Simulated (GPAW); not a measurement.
## SiC (Moissanite 3C): phonons with PBE+D4

Crystal: SiC (Moissanite 3C).

```xyz
2
Lattice="0.0000 2.1790 2.1790 2.1790 0.0000 2.1790 2.1790 2.1790 0.0000" Properties=species:S:1:pos:R:3 pbc="T T T"
Si    0.0000    0.0000    0.0000
C     3.2685    3.2685    3.2685
```

```json
{
  "Program": "GPAW 26.7.0",
  "Task": "phonons",
  "Functional": "PBE",
  "Dispersion": "D4",
  "Potentials or basis": "GPAW PAW data sets (gpaw-data 1.2.1)",
  "Cutoff": "800 eV",
  "Basis": "pw",
  "k mesh": "10 × 10 × 10",
  "Occupations": "fermi-dirac, width 0.05 eV",
  "Spin": "no spin polarisation",
  "Maxiter": "100",
  "Convergence": "density=1e-06 eigenstates=1e-09",
  "Supercell": "1 × 1 × 1",
  "Supercell k mesh": "10 × 10 × 10",
  "Displacement": "0.01",
  "Relaxed first": "cell"
}
```

```json
{"Relaxed volume": "10.36 Å³/atom", "Relaxed cell": "a = 3.083 Å, b = 3.083 Å, c = 3.083 Å, α = 60.00°, β = 60.00°, γ = 60.00°", "Space group after relaxing (to 0.05 Å)": "F-43m (No. 216)", "Pressure after relaxing": "0.0 GPa", "Band gap on the k mesh": "1.35 eV, indirect (least direct gap 4.54 eV)", "Highest phonon frequency at Γ, LO-TO splitting left out": "788 cm⁻¹", "Dispersion energy per atom": "-0.329 eV"}
```

Final structure:
```xyz
2
Lattice="0.0000 2.1800 2.1800 2.1800 0.0000 2.1800 2.1800 2.1800 0.0000" Properties=species:S:1:pos:R:3 pbc="T T T"
Si    0.0000    0.0000    0.0000
C     3.2699    3.2699    3.2699
```

Levels at points of the mesh, in eV from the valence-band top:
```csv
k point,band 1,band 2,band 3,band 4,band 5,band 6,band 7,band 8
"(0.00, 0.00, 0.00)",-15.40,0.00,0.00,0.00,6.24,7.29,7.29,7.29
"(0.50, 0.50, 0.00)",-10.39,-7.80,-3.19,-3.19,1.35,4.31,14.01,14.01
"(0.50, 0.50, 0.50)",-11.84,-8.54,-1.05,-1.05,5.42,7.21,7.21,10.08
```

Phonon frequencies in cm⁻¹ (negative: imaginary):
```csv
q point,frequencies
"(0.000, 0.000, 0.000)",0 0 0 788 788 788
```

Wall time 4 min on 1 thread of Arm Neoverse V2, with other jobs on the host, peak memory 0.41 GiB.

Caveat: the LO-TO splitting is left out. A k mesh can miss the band edges.
